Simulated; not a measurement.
# Ga: the effect of functional

The system is Ga.

```
Ga
1.0
     1.45960   -4.09192    0.00000
     1.45960    4.09192    0.00000
     0.00000    0.00000    3.19099
Ga
2
Cartesian
  1.4596 3.0035 2.3932
  1.4596 -3.0035 0.7977
```

This isn't the form of Ga at room conditions, which is orthorhombic.

The cell isn't the ideal one: volume scaled by 1.02.

Alike in all runs:

* Program: an electronic-structure code
* Task: single point
* Potentials or basis: all-electron LAPW, scalar-relativistic
* Basis error allowed: 0.001 eV/atom
* k mesh: 10 × 10 × 8
* Occupations: fermi-dirac, width 0.05 eV
* Spin: no spin polarisation

Task: One run gave: pressure -2.7 GPa; largest force 0.24 eV/Å. Which functional did it use?
A. LDA
B. PBEsol
C. r2SCAN

Result: C.

```csv
functional,cutoff,pressure (GPa),largest force (eV/Å)
LDA,254 eV (chosen from the basis error),-4.9,0.19
PBEsol,253 eV (chosen from the basis error),-3.0,0.20
r2SCAN,253 eV (chosen from the basis error),-2.7,0.24
```

Runs at the PBE level aren't shown here.

Wall-clock times with 2 atoms in the input: LDA single point, 22 s; PBEsol single point, 30 s; r2SCAN single point, 35 s. They ran on one thread of AMD EPYC 7R43 (Zen 3). Each time covers all that its run computed. The hosts were shared with other jobs. The program was a development build.
